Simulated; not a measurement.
The cell comes from COD entry 1523523, which wasn't checked; take it as a given geometry.

MnNi: DFT, PBE, all-electron PAW with datasets made for the crystal, scalar-relativistic.

```yaml
crystal:
  lattice:
    - [2.98, 0.0, 0.0]
    - [0.0, 2.98, 0.0]
    - [0.0, 0.0, 2.98]
  atoms:
    - { symbol: Mn, position: [0.0, 0.0, 0.0], spin: 4.0 }
    - { symbol: Ni, position: [0.5, 0.5, 0.5], spin: 1.5 }
magnetization:
  spin_polarized: true
kpoints:
  mp_grid: { grid: [12, 12, 12] }
  band_path:
    path:
      - [0.0, 0.0, 0.0]
      - [0.0, 0.5, 0.0]
      - [0.5, 0.5, 0.0]
      - [0.0, 0.0, 0.0]
      - [0.5, 0.5, 0.5]
      - [0.0, 0.5, 0.0]
      - [0.5, 0.5, 0.5]
      - [0.5, 0.5, 0.0]
    npoints: 8
scf:
  occupations: { method: fermi_dirac, width: 0.05 }
hamiltonian:
  xc: pbe
  pseudopotentials: { kind: all_electron, datasets: crystal }
output:
  forces: true
  stress: true
  eigenvalues: true
  efg: { contact_densities: true }
```

Output:

```
hamiltonian.pseudopotentials.datasets: crystal makes datasets for this crystal and solves the spheres of its atoms anew in each pass: cutoff 280.0 eV, the density's 1120.0 eV; for an error of 0.50 meV an atom under PBE, 1.0 meV for the cell; an energy difference from a run of another recipe may be off by several times the error for the cell, under r2SCAN by more, where some 0.1 meV an atom stays at smaller errors; Mn in spheres of 1.281 Å, 15 of its electrons in bands; Ni in spheres of 1.291 Å, 18 of its electrons in bands
Engine: dft
Pseudopotentials: kind: all_electron
Pseudopotential: Mn, paw, valence charge 15, recommended cutoff 280 eV (normal), Koelling and Harmon's equation, gaussian nucleus
Pseudopotential: Ni, paw, valence charge 18, recommended cutoff 280 eV (normal), Koelling and Harmon's equation, gaussian nucleus
Functional definition: PBE
  parameter kappa = 0.804
  parameter beta = 0.06672455060314922
  exchange = pbe_x(kappa = kappa, mu = beta*pi^2/3)
  correlation = pbe_c(beta = beta)
a search for the magnetic state begins, with frozen cores and fixed partial waves. It gives no result and prints no iterations
the search for the magnetic state of this step took 11 SCF iterations with frozen cores. It stayed in its first state, in which the spheres begin
Crystal: 2 atoms, lattice volume = 26.464 Å³
Basis set: ecut = 280 eV, 257 PW (Γ), exchange–correlation on 36×36×36 points (8 copies of the dense FFT grid, shifted against one another)
Bands: 24, of which v1, the nominal top of the filled ones, is band 17 counted from 1 (16 counted from 0)
Symmetry: 48 space group operations
Space group: Pm-3m (ITA 221), of the structure as read, at distance tolerance 3.0e-5 Å
Magnetic group: BNS 221.92 (UNI 1594), of the structure as read, at distance tolerance 3.0e-5 Å
k-points: 84 of 1728
Non-local potential: Mn, projectors of the file, l = 0: 2, l = 1: 2, l = 2: 2
Non-local potential: Ni, projectors of the file, l = 0: 3, l = 1: 3, l = 2: 2
PAW form: soft (Blöchl's): semilocal exchange-correlation on the pseudo side does not see the compensation charge
PAW one-centre angular grid: Mn, 590 points (default); XC on its mesh's 1915 points in the sphere
PAW one-centre angular grid: Ni, 590 points (default); XC on its mesh's 1913 points in the sphere
Initial density: read from a saved state, or passed on in memory by an earlier SCF of this step, an earlier step, the calling program or the single point that the run made first
Starting moments: Σ|m| = 5.5 μB on 2 of 2 sites; this step starts from the density that it was given
Initial wavefunctions: pseudopotential atomic-orbital guess
Functional: x = pbe(κ = 0.804, μ = 0.2195149727645171), c = pbe(β = 0.06672455060314922)
iter 1 solved again at ethr=1.53e-4 eV; its pass at ethr=1.00e-1 eV (dr2=5.06e-2 eV) is discarded
SCF iter   1: F=—  HF=-72911.071813 eV  |F-HF|=—  |Δ(HF+E_count)|=         —  Δρ=1.44e-2 (↑1.44e-2 ↓8.55e-3)  dr2=5.38e-2  dr2_m=8.08e-3  M=4.478 μB ∫|m|=4.624 μB  β_m=0.30  ethr=1.53e-4  ⟨swp⟩=3.5  Hψ=22739  notcnv=0
preconditioner: auto → none  [metal: Δε(μ)=0.034 eV  Ē_g=9.386 eV  σ=0.050 eV  W_gap=0.17  n_scr=6 (ndim 8)  ℏωp=29.8 eV  f_vac=0.000  D(μ)=1.16/eV (n_scr^D=6)]
SCF iter   2: F=—  HF=-72911.115516 eV  |F-HF|=—  |Δ(HF+E_count)|=   4.37e-2  Δρ=5.09e-2 (↑1.92e-2 ↓5.09e-2)  dr2=1.37e0  dr2_m=7.26e-2  M=4.578 μB ∫|m|=4.745 μB  β_m=0.13  ethr=1.53e-4  ⟨swp⟩=3.0  Hψ=10364  notcnv=0  recentre
SCF iter   3: F=—  HF=-72911.046828 eV  |F-HF|=—  |Δ(HF+E_count)|=   6.87e-2  Δρ=1.51e-2 (↑1.51e-2 ↓1.20e-2)  dr2=1.27e-1  dr2_m=1.08e-2  M=4.460 μB ∫|m|=4.604 μB  β_m=0.08  ethr=1.53e-4  ⟨swp⟩=3.0  Hψ=10440  notcnv=0
SCF iter   4: F=—  HF=-72911.018014 eV  |F-HF|=—  |Δ(HF+E_count)|=   2.88e-2  Δρ=1.06e-2 (↑1.06e-2 ↓5.49e-3)  dr2=2.60e-2  dr2_m=2.27e-3  M=4.498 μB ∫|m|=4.647 μB  β_m=0.10  ethr=1.53e-4  ⟨swp⟩=2.0  Hψ=9657  notcnv=0  defer=1
SCF iter   5: F=—  HF=-72911.012225 eV  |F-HF|=—  |Δ(HF+E_count)|=   5.79e-3  Δρ=4.99e-3 (↑4.99e-3 ↓2.61e-3)  dr2=4.59e-3  dr2_m=4.89e-4  M=4.501 μB ∫|m|=4.651 μB  β_m=0.17  ethr=7.86e-5  ⟨swp⟩=2.0  Hψ=6884  notcnv=0
SCF iter   6: F=—  HF=-72911.013924 eV  |F-HF|=—  |Δ(HF+E_count)|=   1.70e-3  Δρ=1.76e-3 (↑1.30e-3 ↓1.76e-3)  dr2=1.58e-3  dr2_m=1.78e-4  M=4.497 μB ∫|m|=4.648 μB  β_m=0.43  ethr=1.39e-5  ⟨swp⟩=2.0  Hψ=6896  notcnv=0
SCF iter   7: F=—  HF=-72911.017611 eV  |F-HF|=—  |Δ(HF+E_count)|=   3.69e-3  Δρ=9.81e-4 (↑3.44e-4 ↓9.81e-4)  dr2=4.41e-4  dr2_m=4.70e-5  M=4.498 μB ∫|m|=4.649 μB  β_m=0.43  ethr=4.79e-6  ⟨swp⟩=2.1  Hψ=8654  notcnv=0
SCF iter   8: F=—  HF=-72911.017698 eV  |F-HF|=—  |Δ(HF+E_count)|=   8.75e-5  Δρ=9.31e-4 (↑5.53e-4 ↓9.31e-4)  dr2=5.80e-4  dr2_m=2.80e-5  M=4.503 μB ∫|m|=4.655 μB  β_m=0.69  ethr=1.34e-6  ⟨swp⟩=2.3  Hψ=6931  notcnv=0
iter 9 solved again at ethr=1.10e-7 eV; its pass at ethr=1.34e-6 eV (dr2=3.62e-5 eV) is discarded
SCF iter   9: F=—  HF=-72911.017667 eV  |F-HF|=—  |Δ(HF+E_count)|=   3.18e-5  Δρ=2.05e-4 (↑2.05e-4 ↓2.04e-4)  dr2=3.62e-5  dr2_m=3.13e-6  M=4.502 μB ∫|m|=4.653 μB  β_m=0.84  ethr=1.10e-7  ⟨swp⟩=2.0  Hψ=13751  notcnv=0
SCF iter  10: F=—  HF=-72911.017666 eV  |F-HF|=—  |Δ(HF+E_count)|=   7.18e-7  Δρ=7.01e-5 (↑7.01e-5 ↓5.90e-5)  dr2=3.80e-6  dr2_m=3.49e-7  M=4.501 μB ∫|m|=4.653 μB  β_m=0.92  ethr=1.10e-7  ⟨swp⟩=2.0  Hψ=6875  notcnv=0
SCF iter  11: F=—  HF=-72911.017666 eV  |F-HF|=—  |Δ(HF+E_count)|=   1.09e-7  Δρ=3.90e-5 (↑2.39e-5 ↓3.90e-5)  dr2=1.11e-6  dr2_m=4.44e-8  M=4.501 μB ∫|m|=4.653 μB  β_m=0.86  ethr=1.15e-8  ⟨swp⟩=2.0  Hψ=6881  notcnv=0
SCF iter  12: F=-72911.017666 eV  HF=-72911.017666 eV  |F-HF|=4.07e-8  |Δ(HF+E_count)|=   1.04e-7  Δρ=7.55e-6 (↑2.09e-6 ↓7.55e-6)  dr2=2.92e-8  dr2_m=1.90e-9  M=4.501 μB ∫|m|=4.653 μB  ethr=3.37e-9  ⟨swp⟩=2.0  Hψ=6878  notcnv=0
SCF 1 converged in 12 iterations: F = -72911.017666 eV  dr2 = 2.92e-8
  Residual-converged pass: ⟨swp⟩=4.0  Hψ=9205  notcnv=0  max |occ|·‖R‖ = 5.3e-6 eV (tolerance 5.3e-6 eV)  dr2=3.00e-8  dr2_m=1.88e-9  dr2_onsite=4.66e-8  max |Δocc| = 4.8e-10
  greatest PAW one-centre occupation: 1.011 electrons in one spin orbital (limit 2), on the Mn atom at site 0 (counted from 0), in its partial waves of l = 1
NSCF: frozen V_eff on 57 k-points
SCF converged after 12 iterations
Magnetization: 4.5013 μB (18.7506 up, 14.2494 down)
Absolute magnetization: 4.6531 μB (∫|ρ↑−ρ↓|)
Spin contamination: 0.0252 ħ² per cell (⟨S²⟩ above its minimum at these occupations)
Per-site moments (μB) at R_I (Å): [(3.589433326320071, 1.0645617276020212), (0.8256651879577598, 1.0645617276020212)]
Free energy (F): -72911.017666 eV
Harris-Foulkes:  -72911.017666 eV  (|F-HF|=4.07e-8)
Internal energy: -72911.007657 eV  (E = F + TS)
E sigma→0 (E₀):  -72911.012661 eV
Entropy (-TS):   -0.010009 eV (-5.004 meV/atom)
Past the cutoff: the bands carry plane waves up to 1.75 times it, of which those up to 1.5 times it add -0.001043 eV an atom, each by itself; the spheres take 0.000356 eV an atom off the energy for waves past 1.75 times it
By the cutoff:   a pressure is off by up to 0.009 GPa (1.2 times the spheres' own share and the shells' term, over an atom's volume, and 0.004 GPa: a bound that held against runs at twice the plane waves)
Past the cutoffs: a stress includes 0.0031 GPa for waves and charges beyond them, in addition to the slope of what the spheres take
In the spheres:  the bands' charges fall short by 7.3e-7 e at most (sound up to 1e-3)
Fermi energy:    15.770907 eV
--- Per-component energies (eV) ---
  The terms above E_closure are by the made datasets' own strengths, without shells solved beside the bands.
--- Forces (eV/Å), atoms counted from 1 ---
  atom   1  Mn    -0.00000000     0.00000000    -0.00000000
  atom   2  Ni    -0.00000000    -0.00000000    -0.00000000
  max |Σ_I F_I| component: 2.25e-28 eV/Å
--- Stress (GPa, compression-positive) ---
       -7.900981       0.000000       0.000000
        0.000000      -7.900981       0.000000
       -0.000000       0.000000      -7.900981
  P = ⅓ Tr σ = -7.9010 GPa (-79.010 kbar)
--- PAW observables at the nuclei: V_zz in 10²¹ V/m², potentials from the cell's mean, atoms counted from 1 ---
  atom   1  Mn V_zz =    -0.000000   η = 0.0000   by run symmetry: forbidden
            electrostatic potential = -3034.429946 V   contact ρ = 87852.189558 e/Å³   contact ρ_s (e/Å³): all electrons -3.222372, valence +6.478857
  atom   2  Ni V_zz =    -0.000000   η = 0.0000   by run symmetry: forbidden
            electrostatic potential = -3573.302953 V   contact ρ = 130478.773144 e/Å³   contact ρ_s (e/Å³): all electrons -3.447141, valence +0.094119
--- Band table (eV; the first three rows and the last of 168) ---
  k-point 0 ↑: bands = ["-88.0948", "-65.2027", "-48.4644", "-48.4644", "-48.4644", "-33.9076", "-33.9076", "-33.9076", "7.3510", "11.2721", "11.2721", "13.2293", "13.2293", "13.2293", "14.1882", "14.1882", "15.1067", "15.1067", "15.1067", "23.7818", "23.7818"]
  k-point 1 ↑: bands = ["-88.0948", "-65.2024", "-48.4653", "-48.4643", "-48.4643", "-33.9115", "-33.9073", "-33.9073", "7.4788", "11.3182", "11.3215", "13.2284", "13.2284", "13.2600", "14.1405", "14.2070", "15.0127", "15.0127", "15.0744", "22.8533", "24.0134"]
  k-point 2 ↑: bands = ["-88.0946", "-65.2016", "-48.4677", "-48.4641", "-48.4641", "-33.9223", "-33.9066", "-33.9066", "7.8561", "11.4398", "11.4669", "13.2305", "13.2305", "13.3498", "13.9999", "14.2606", "14.7648", "14.7648", "14.9800", "21.0246", "24.6722"]
  k-point 83 ↓: bands = ["-87.0231", "-61.2154", "-47.4388", "-47.4388", "-47.4388", "-30.0657", "-30.0657", "-30.0657", "13.2459", "13.2459", "13.2459", "14.4652", "14.4652", "14.4652", "15.3938", "15.3938", "18.5314", "18.5314", "22.7984", "23.2682", "23.2682"]
```

Other magnetic orders may lie lower; this is the state that the run reached.

Cost: the run behind this (2 atoms in its input) took 56 s on one thread (processor not recorded). The program was a development build.
